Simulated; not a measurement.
# Relaxing CuSe

Level of theory: DFT PBE, scalar-relativistic, plane waves, PAW.

The start is a database structure of CuSe, space group P6_3/mmc (No. 194).

The final relaxation ran on this input, with the default PAW datasets:

```yaml
crystal:
  lattice:
    - [4.020849461, 0.0, 0.0]
    - [-2.0104247305, 3.482157778, 0.0]
    - [0.0, 0.0, 17.484592]
  atoms:
    - { symbol: Cu, position: [0.66666667, 0.33333333, 0.25] }
    - { symbol: Cu, position: [0.33333333, 0.66666667, 0.75] }
    - { symbol: Cu, position: [0.66666667, 0.33333333, 0.607737] }
    - { symbol: Cu, position: [0.33333333, 0.66666667, 0.107737] }
    - { symbol: Cu, position: [0.33333333, 0.66666667, 0.392263] }
    - { symbol: Cu, position: [0.66666667, 0.33333333, 0.892263] }
    - { symbol: Se, position: [0.66666667, 0.33333333, 0.75] }
    - { symbol: Se, position: [0.33333333, 0.66666667, 0.25] }
    - { symbol: Se, position: [0.0, 0.0, 0.569457] }
    - { symbol: Se, position: [0.0, 0.0, 0.069457] }
    - { symbol: Se, position: [0.0, 0.0, 0.430543] }
    - { symbol: Se, position: [0.0, 0.0, 0.930543] }
basis:
  ecutwfc: 420
kpoints:
  mp_grid: { grid: [12, 12, 2] }
hamiltonian:
  xc: pbe
scf:
  occupations: { method: gaussian, width: 0.1 }
output:
  forces: true
  stress: true
  eigenvalues: true
  write_density: true
  write_potential: true
  elf: true
  volumetric_format: npy
relax:
  adjacent_minimum: "off"
  f_tol: 0.01
  max_steps: 80
  cell: { stress_tol: 0.05 }
```

Launched as:

```bash
dft run input.yaml --threads 4 --pin off --max-ram 8192MiB --backend cpu --events-out ev --progress --plain --runs-dir out
```

End of the output:

```
SCF converged after 7 iterations
Free energy (F): -72567.027734 eV
Harris-Foulkes:  -72567.027734 eV  (|F-HF|=2.91e-11)
Internal energy: -72567.005051 eV  (E = F + TS)
E sigma→0 (E₀):  -72567.016392 eV
Entropy (-TS):   -0.022683 eV (-1.890 meV/atom)
Fermi energy:    9.166094 eV
--- Per-component energies (eV) ---
  E_band       = -5190.716833
  E_kinetic    = 2504.732912
  E_local      = -46246.258812  (includes V_loc(G=0)·N_el)
  E_nonlocal   = -1191.414718
  E_hartree    = 21237.843806
  E_xc         = -1153.052768
  E_vxc        = -1269.928971  (∫ρ·V_xc dr)
  E_paw        = -21481.471973  (= ΣΔE_a)
  E_vpaw       = -1463.531320  (= ΣTr[D̂ρ^β])
  E_aug_tail   = -0.001800  (compensation charges beyond the density's cutoff)
  E_ewald      = -26237.381697
  E_smearing   = -0.022683  (= −TS)
  E_closure    =  0.000000  (closes the sum)
  Σ components = -72567.027734   (vs F -72567.027734, Δ=0.00e0)
--- Forces (eV/Å), atoms counted from 1 ---
  atom   1  Cu     0.00000000     0.00000000     0.00000000
  atom   2  Cu     0.00000000     0.00000000     0.00000000
  atom   3  Cu     0.00000000     0.00000000    -0.00228385
  atom   4  Cu     0.00000000     0.00000000    -0.00228385
  atom   5  Cu     0.00000000     0.00000000     0.00228385
  atom   6  Cu     0.00000000     0.00000000     0.00228385
  atom   7  Se     0.00000000     0.00000000     0.00000000
  atom   8  Se     0.00000000     0.00000000     0.00000000
  atom   9  Se     0.00000000     0.00000000    -0.00045077
  atom  10  Se     0.00000000     0.00000000    -0.00045077
  atom  11  Se     0.00000000     0.00000000     0.00045077
  atom  12  Se     0.00000000     0.00000000     0.00045077
  max |Σ_I F_I| component: 4.16e-17 eV/Å
--- Stress (GPa, compression-positive) ---
        0.006032       0.000000       0.000000
        0.000000       0.006032       0.000000
        0.000000       0.000000      -0.000030
  P = ⅓ Tr σ = 0.0040 GPa (0.040 kbar)
--- Relaxed structure (3 steps of the walk, 3 accepted, 1 SCFs on fresh bases) ---
  F+E_penalty+E_count = -72567.02773406 eV   max|allowed force component| = 2.284e-3 eV/Å   (the final SCF, on the basis selected at the relaxed cell)
  cell:  # Å, volume = 246.5374 Å³
    - [4.026535, 0.0, 0.0]
    - [-2.013267, 3.487081, 0.0]
    - [0.0, 0.0, 17.558576]
  atoms:
    - { symbol: Cu, position: [0.666667, 0.333333, 0.25] }
    - { symbol: Cu, position: [0.333333, 0.666667, 0.750000] }
    - { symbol: Cu, position: [0.666667, 0.333333, 0.607829] }
    - { symbol: Cu, position: [0.333333, 0.666667, 0.107829] }
    - { symbol: Cu, position: [0.333333, 0.666667, 0.392171] }
    - { symbol: Cu, position: [0.666667, 0.333333, 0.892171] }
    - { symbol: Se, position: [0.666667, 0.333333, 0.750000] }
    - { symbol: Se, position: [0.333333, 0.666667, 0.25] }
    - { symbol: Se, position: [0.000000, 0.000000, 0.569327] }
    - { symbol: Se, position: [0.000000, 0.000000, 0.069327] }
    - { symbol: Se, position: [0.000000, 0.000000, 0.430673] }
    - { symbol: Se, position: [0.000000, 0.000000, 0.930673] }
```

Absolute energies hang on the potentials; compare differences alone.

The result has space group P6_3/mmc (No. 194). Cu on Wyckoff site d (2 atoms of the primitive cell) is coordinated by 3 Se at 2.32 Å; around Cu on Wyckoff site f (4 atoms of the primitive cell) lie 4 Se at 2.42–2.50 Å; Se on Wyckoff site c (2 atoms of the primitive cell) has 3 Cu at 2.32 Å and 2 Cu at 2.50 Å; Se on Wyckoff site e (4 atoms of the primitive cell) has 3 Cu at 2.42 Å and 1 Se at 2.43 Å.

Against the elements it lies at -0.12 eV/atom. Formation energies are uncorrected and refer to the elements' standard structures at the same level.

For metals, differences of a few meV/atom aren't resolved.

Symmetry constrained the relaxation, so the result can be a saddle point.

Cost: 4 timed runs behind this needed 5.4 s to 1.8 min of wall time each, on 1 to 4 threads (processor not recorded). For example: PBE single point, 23 s on 4 threads; PBE cell relaxation, 1.8 min on 4 threads. This isn't a like-for-like benchmark. The program was a development build.
